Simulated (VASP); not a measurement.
A run of VASP 6.6.1 is set up as follows.

The input INCAR:

```
  PREC = Accurate
  ENCUT = 600
  EDIFF = 1E-6
  ISMEAR = 0
  SIGMA = 0.03
  LREAL = False
  LASPH = True
  NELM = 80
  ALGO = Normal
  ISIF = 3
  LWAVE = False
  LCHARG = False
  METAGGA = R2SCAN
  LMIXTAU = True
  IBRION = 2
  NSW = 90
  EDIFFG = -0.01
  KPAR = 4
```

Contents of KPOINTS:

```
regular mesh
0
Gamma
  6 6 5
```

POSCAR

```
SiO2
1.0
    4.9158000000      0.0000000000      0.0000000000
   -2.4579000000      4.2572076799      0.0000000000
    0.0000000000      0.0000000000      5.4091000000
Si O
3 6
Direct
    0.5303000000      0.0000000000      0.3333333333
    0.0000000000      0.5303000000      0.6666666667
    0.4697000000      0.4697000000      0.0000000000
    0.1462000000      0.4142000000      0.8810000000
    0.5858000000      0.7320000000      0.2143333333
    0.2680000000      0.8538000000      0.5476666667
    0.4142000000      0.1462000000      0.1190000000
    0.7320000000      0.5858000000      0.7856666667
    0.8538000000      0.2680000000      0.4523333333
```

Potentials or basis: VASP PAW PBE potentials, release 64 (Si, O).

Launch:

```bash
$ cat potpaw_PBE.64/Si/POTCAR potpaw_PBE.64/O/POTCAR > POTCAR
$ mpirun -np 4 vasp_std > vasp.out
```

**Question.** Predict the relaxed cell.

**Answer.** a = 4.923 Å, b = 4.923 Å, c = 5.421 Å, α = 90.00°, β = 90.00°, γ = 120.00°.

**Question.** Estimate the relaxed volume.

**Answer.** 12.64 Å³/atom.

**Question.** Estimate the band gap on the k mesh.

**Answer.** 6.60 eV, indirect (least direct gap 6.91 eV).

Step by step:
```
step  energy change (eV)  largest force (eV/Å)  pressure (GPa)  volume (Å³)
   1              0.0000                0.1156            1.59       113.20
   2              0.0066                0.1488           -2.50       115.26
   3             -0.0048                0.0128           -0.05       114.01
   4             -0.0048                0.0148           -0.02       113.99
   5             -0.0048                0.0124           -0.02       113.96
   6             -0.0049                0.0220            0.00       113.87
   7             -0.0049                0.0153            0.00       113.85
   8             -0.0049                0.0124           -0.01       113.84
   9             -0.0049                0.0109           -0.01       113.83
  10             -0.0050                0.0118           -0.01       113.82
  11             -0.0050                0.0099           -0.02       113.79
```

Caveat: the PAW data sets were made with another functional, which shifts forces and pressure a little; an odd mesh through Γ misses points on the zone boundary, where band edges often lie. r2SCAN opens gaps a little over a GGA but as a rule still falls short of measured ones.

Time and hardware: the r2SCAN cell relaxation behind this (9 atoms in its input) took 12 min of wall time on 4 MPI ranks of Intel Xeon Platinum 8259CL (Skylake/Cascade Lake). The host was shared with other jobs, which can slow a run.
